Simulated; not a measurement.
# RbAu: strain energy, fitted

RbAu, Pm-3m, a = 3.902 Å. The structure is a COD entry; whether it is the stable form wasn't checked. The program: LDA, PAW, 420 eV, Γ-centred 14×14×14 mesh on 2 atoms, Gaussian smearing 0.10 eV; no spin polarisation. Series: uniaxial strain along a, with b, c and atoms relaxed; x is the strain in per cent. y is the free energy over the unstrained cell, V0 = 29.714 Å³/atom.

```tsv
x (%)	y (meV/atom)
-4.5	?
-3.0	0.99
-1.5	0.25
0.0	0.00
1.5	0.27
3.0	1.08
4.5	2.45
```

Problem. Fit y = c2 x² + c3 x³ to the other rows, turn c2 into a modulus, and predict the missing energy.

Solution. Least squares on the rows shown. y = 0.1146 x² + 0.001460 x³. In eV per unit strain² c2 is 1.146; this is Young's modulus along the axis (E = ½ Y V0 ε²): 2 × 1.146 × 160.2 / (29.714) = 12.4 GPa. Energies this small carry numerical noise of a few hundredths of a meV. At x = -4.5 the fit asked for gives 2.19 meV/atom. The run gave 2.21 meV/atom, so the fit is 0.02 meV/atom too low, a small miss on the scale of the series.

Spin–orbit coupling is left out, which can shift energies with elements as heavy as these.

Cost: 7 runs of about 6.9 core-minutes in all, on Arm Neoverse V1 (shared hosts).